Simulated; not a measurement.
**ZrNi under changes of volume**

One of the cells (16.647 Å³/atom); the others are scaled copies at fixed shape and fractional positions:

```
Zr Ni
1.0
     1.63400   -4.96850    0.00000
     1.63400    4.96850    0.00000
     0.00000    0.00000    4.10100
Zr Ni
2 2
Direct
  0.36090 0.63910 0.75000
  0.63910 0.36090 0.25000
  0.08170 0.91830 0.75000
  0.91830 0.08170 0.25000
```

```yaml
Program: an electronic-structure code
Functional: PBE
Potentials_or_basis: built-in PAW
Cutoff: "420 eV (not typed: the program's choice for these potentials)"
k_mesh: 9 × 9 × 7
Occupations: fermi-dirac, width 0.05 eV
Spin: collinear spin, ferromagnetic start
Starting_moments: "[0.0, 0.0, 1.0, 1.0] μB"
```

| volume (Å³/atom) | energy over the lowest point (meV/atom) | pressure (GPa) | largest force (eV/Å) |
| --- | --- | --- | --- |
| 15.648 | 38.49 | 11.6 | 0.246 |
| 15.981 | 18.38 | 7.8 | 0.169 |
| 16.314 | 5.80 | 4.4 | 0.131 |
| 16.647 | 0.00 | 1.3 | 0.102 |
| 16.980 | ? | ? | ? |
| 17.313 | 6.21 | -4.0 | 0.071 |
| 17.646 | 17.08 | -6.3 | 0.119 |

Question: What does the run at 16.980 Å³/atom give?

Answer: Energy over the lowest point 0.34 meV/atom; pressure -1.5 GPa; largest force 0.076 eV/Å.

Worked out: A Birch-Murnaghan fit of order 3 (a polynomial in V^(-2/3)) to the other rows has its minimum at 16.79 Å³/atom with B0 = V·E''(V) = 142 GPa and B' = 4.1 at fixed shape and positions, which overstates the stiffness. It gives 0.34 meV/atom at 16.980 Å³/atom, against the run's 0.34, and -dE/dV = -1.5 GPa, against -1.5.

Energies are extrapolated to zero smearing.

Caveats: the starting moments weren't kept.

Run times: 7 timed runs behind this (PBE single point; inputs of 4 atoms) needed 29 to 53 s of wall time each (median 43 s), on one thread of Intel Xeon at 2.3 GHz. Launch command: `dft run input.yaml --threads 1 --pin off --max-ram 3584MiB --backend cpu --events-out ev --progress --plain --runs-dir out`. The hosts were shared, so the times are rough. The program was a development build.
